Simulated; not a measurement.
# FePt3: a scan of SCF settings

System: FePt3, an experimental structure (space group Pm-3m); the cell holds 4 atoms. Source: COD entry 9013737, which need not be the ambient phase.

```xyz
4
Lattice="3.8640 0.0000 0.0000 0.0000 3.8640 0.0000 0.0000 0.0000 3.8640" Properties=species:S:1:pos:R:3 pbc="T T T"
Fe    0.0000    0.0000    0.0000
Pt    0.0000    1.9320    1.9320
Pt    1.9320    0.0000    1.9320
Pt    1.9320    1.9320    0.0000
```

Site labels below count the atoms in this order, from 1.

Theory: DFT, PBE, PAW, plane waves, scalar-relativistic in a development build ahead of 0.2.0.

```json
{"Plane-wave cutoff": "420 eV", "k-point mesh": "7×7×7 (Γ-centred)", "Occupations": "Fermi–Dirac smearing, 0.1 eV", "Spin": "collinear, starting moments Fe1 4.00 μB"}
```

Moments by site are taken inside atomic spheres; the rest lies between them.

The starting density is a sum of atomic densities. β is the mixing step of the charge; the magnetisation has a step of its own, which the program sets unless it is named.

With one magnetic atom in the cell its copies can only be parallel; orders in a larger cell may lie lower. Only one magnetic start was run, with no search, so the state need not be the lowest.

Command:
```sh
dft run input.yaml --threads 2 --pin off --max-ram 5120MiB --backend cpu --events-out ev --progress --plain --runs-dir out
```

Machine: 2 threads of Arm Neoverse V1 (shared host).

Each row changes the named settings. The search for lower states is off throughout, and rows that name a mixer don't switch to direct minimisation unless they say so. “A, then B” is a new run with the settings A changed by B. Counts include iterations that the program adds to test a close or to solve more bands, and some failed runs stop two short of their limit.

```csv
settings,iteration limit,outcome,wall time (s),result against the default run
default SCF settings,default,converged in 17 iterations,6.7,reference
"Broyden, β 0.5, preconditioner LDOS",50,converged in 17 iterations,5.7,the same free energy
"linear mixing, β 0.5, no preconditioner",50,not converged after 50 iterations,46,cycles
"linear mixing, β 0.5, no preconditioner, then mixing history raised to 8",50,converged in 21 iterations,6.4,the same free energy
"linear mixing, β 0.5, no preconditioner, then β lowered to 0.125",50,not converged after 50 iterations,14,cycles
"linear mixing, β 0.5, no preconditioner, then Kerker preconditioner added",50,not converged after 50 iterations,26,cycles
tetrahedron occupations,50,converged in 17 iterations,5,"free energy shifted by +16.2 meV/atom, zero-width estimate shifted by -3.1 meV/atom, pressure 9.1 GPa against 9.2"
"linear mixing, β 0.7, no preconditioner",50,not converged after 50 iterations,120,cycles
"linear mixing, β 0.7, no preconditioner, then mixing history raised to 8",50,converged in 17 iterations,6.2,the same free energy
"linear mixing, β 0.7, no preconditioner, then Kerker preconditioner added",50,not converged after 50 iterations,34,cycles
"linear mixing, β 0.7, no preconditioner, then β lowered to 0.175",50,not converged after 50 iterations,23,cycles
1 band beyond the filled ones,50,input refused,0.06,inconsistent input (scf.n_extra_bands): n_bands = 36 cannot host the net starting moment ∣Σ_I m_I∣ = 4.0000 μB: [...]
"1 band beyond the filled ones, then 12 bands beyond the filled ones",50,converged in 17 iterations,5.1,the same free energy
direct minimisation,150,converged in 16 iterations,16,the same free energy
"linear mixing, β 0.9, no preconditioner",50,not converged after 50 iterations,160,cycles
cutoff 250 eV,50,converged in 15 iterations,2.5,"free energy shifted by +1754 meV/atom, so these numbers say nothing of the material, pressure 19.2 GPa against 9.2"
"linear mixing, β 1.0, Kerker",50,not converged after 50 iterations,48,cycles
"Fermi–Dirac width 0.0005 eV, no switch to direct minimisation",50,converged in 24 iterations,6.5,"free energy shifted by +21.5 meV/atom, zero-width estimate shifted by +2.2 meV/atom, pressure 9.7 GPa against 9.2, moments Fe1 3.27, Pt2 0.43, Pt3 0.43, Pt4 0.43 μB against Fe1 3.21, Pt2 0.34, Pt3 0.34, Pt4 0.34"
```

With the default settings (MSR1 mixing, preconditioner Kerker) the run converges, spin-polarised, site moments Fe1 3.21, Pt2 0.34, Pt3 0.34, Pt4 0.34 μB, total 4.16 μB per cell, no gap on the k-mesh. At the default threshold and band count the same state takes 16 iterations at best (“direct minimisation”) and 21 at worst (“linear mixing, β 0.5, no preconditioner, then mixing history raised to 8”). 9 of 18 runs gave no result.
